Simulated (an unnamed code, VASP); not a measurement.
# GaP in VASP and in the unnamed code

```
Ga P
1.0
     0.00000    2.72525    2.72525
     2.72525    0.00000    2.72525
     2.72525    2.72525    0.00000
Ga P
1 1
Direct
  0.00000 0.00000 0.00000
  0.75000 0.75000 0.75000
```

Alike in both runs: task relaxation of cell and atoms; functional PBEsol; dispersion D4; k mesh 8 × 8 × 8; occupations fermi-dirac, width 0.05 eV; no spin polarisation.

|  | VASP | unnamed code |
| --- | --- | --- |
| version | VASP 6.6.1 | unnamed code |
| potentials or method | VASP PAW PBE potentials, release 64 (Ga_d, P), cutoff 600 eV | all-electron LAPW, scalar-relativistic |

```tsv
	VASP	unnamed code	unnamed code less VASP
relaxed volume (Å³/atom)	19.68	19.69	+0.007
relaxed cell length with the largest relative difference (Å)	3.818	3.819	+0.0004
energy change over the relaxation (meV/atom)	-4	-4	+0.2
```

The unnamed code ran all-electron here, so the differences hold the error of VASP's frozen core and of both bases.

Caveats: the PAW data sets were made with another functional, which shifts forces and pressure a little (VASP). PBEsol gaps usually lie below the measured ones, often by a third to a half. A k mesh can miss the band edges.

Run times:

- unnamed code: 22 s of wall time on 1 thread of an Arm Neoverse V2, started by `dft run input.yaml --threads 1 --pin off --max-ram 3072MiB --backend cpu --events-out ev --progress --plain --runs-dir out`.

Each time is that of a single run on a shared host, so it is rough. The unnamed code's time covers its whole relaxation, of 4 steps. The unnamed code was a development build. These times show the scale of the cost.
